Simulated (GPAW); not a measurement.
Runs of GPAW 26.7.0 on ZnS (Wurtzite-2H). It takes space group P6_3mc (No. 186, hexagonal). The conventional cell has a = 3.811 Å, b = 3.811 Å, c = 6.234 Å, α = 90.00°, β = 90.00°, γ = 120.00°. Zn (site symmetry 3m) is surrounded by 4 S at 2.31 to 2.40 Å. S (site symmetry 3m) is surrounded by 4 Zn at 2.31 to 2.40 Å. 

| task | level | potentials or basis | cell | k mesh | cutoff (eV) | band path | band points | optimizer | fmax | max steps | grid spacing | gap on the mesh (eV) | pressure (GPa) | V0 of scaled cells (Å³/atom) | relaxed volume (Å³/atom) | B0 (GPa) | largest force (eV/Å) |
| --- | --- | --- | --- | --- | --- | --- | --- | --- | --- | --- | --- | --- | --- | --- | --- | --- | --- |
| band structure | AM05 | PAW data sets generated in the run's folder for this functional, pw | as given | 6 × 6 × 3 | 600 | GMKGALHA,LM,KH | 100 | - | - | - | - | 2.23 | -0.6 | - | - | - | 0.31 |
| relaxation of cell and atoms | PBEint | PAW data sets generated in the run's folder for this functional, pw | relaxed | 6 × 6 × 3 | 600 | - | - | LBFGS | 0.02 eV/Å | 60 | - | 2.16 | 0.1 | - | 19.58 | - | - |
| single point | TB-mBJ | GPAW PAW data sets for LDA (gpaw-data 1.2.1), pw | as given | 8 × 8 × 4 | 600 | - | - | - | - | - | - | 3.81 | - | - | - | - | - |
| equation of state | vdW-DF-cx | GPAW PAW data sets (gpaw-data 1.2.1), pw | as given | 6 × 6 × 3 | 600 | - | - | - | - | - | - | - | - | 19.93 | - | 72 | - |
| band structure | PBE | GPAW PAW data sets (gpaw-data 1.2.1), fd | as given | 6 × 6 × 3 | - | GMKGALHA,LM,KH | 60 | - | - | - | 0.16 Å | 2.24 | - | - | - | - | 0.33 |
| band structure | PBE | GPAW PAW data sets (gpaw-data 1.2.1), pw | as given | 6 × 6 × 3 | 600 | GMKGALHA,LM,KH | 80 | - | - | - | - | 2.24 | (a) | - | - | - | 0.33 |
| relaxation of cell and atoms | BP86+D3(BJ) | PAW data sets generated in the run's folder for this functional, pw | relaxed | 6 × 6 × 3 | 600 | - | - | BFGS | 0.05 eV/Å | 40 | - | 2.38 | 0.1 | - | 18.68 | - | 0.04 |
| relaxation of cell and atoms | rSCAN | GPAW PAW data sets (gpaw-data 1.2.1), pw | relaxed | 6 × 6 × 3 | 600 | - | - | LBFGS | 0.02 eV/Å | 60 | - | 2.80 | 0.1 | - | 19.43 | - | 0.01 |
| relaxation of cell and atoms | PBEsol+D3 | PAW data sets generated in the run's folder for this functional, pw | relaxed | 6 × 6 × 3 | 600 | - | - | BFGS | 0.02 eV/Å | 60 | - | 2.27 | 0.0 | - | 18.72 | - | 0.01 |
| band structure | MS2 | GPAW PAW data sets (gpaw-data 1.2.1), pw | as given | 6 × 6 × 3 | 600 | GMKGALHA,LM,KH | 80 | - | - | - | - | (b) | 0.3 | - | - | - | 0.33 |
| relaxation of cell and atoms | AM05 | PAW data sets generated in the run's folder for this functional, pw | relaxed | 6 × 6 × 3 | 600 | - | - | LBFGS | 0.01 eV/Å | 100 | - | 2.24 | 0.0 | - | 19.39 | - | 0.01 |
| equation of state | LDA | JTH PAW 2.0, LDA, pw | as given | 6 × 6 × 3 | 600 | - | - | - | - | - | - | - | - | 18.59 | - | 89 | - |

Alike in all rows: no spin polarisation; smearing fermi-dirac 0.05 eV.

Q: Estimate the missing entries.

A: (a) 2.4; (b) 2.62.

Caveats: the real-space grid changes only in steps as the cell moves (some runs); an odd mesh through Γ misses points on the zone boundary, where band edges often lie (some runs); the PAW data sets were made with another functional, which shifts forces and pressure a little (some runs); the cell was scaled at fixed shape and fractional positions, which overstates the stiffness of a crystal with free parameters, most of all of layers and chains (some runs); a model potential gives levels but no total energy (some runs); the real-space grid adds noise to forces (some runs); the program truncates these outside data sets (some runs).

Not every run made on this cell is shown here.

Timing: 12 timed runs behind this (inputs of 4 atoms) needed 90 s to 16 min of wall time each (median 3.3 min), on one thread of various AMD EPYC, Arm Neoverse and Intel Xeon processors. For example: PBEint cell relaxation, 90 s; BP86+D3(BJ) cell relaxation, 2.6 min; MS2 band structure, 2.9 min; vdW-DF-cx equation of state, 3.9 min; PBE band structure (2 runs), 2.6 to 7.5 min each; rSCAN cell relaxation, 16 min. The times give a sense of scale, and aren't a controlled comparison. The hosts were shared with other jobs, which can slow a run.
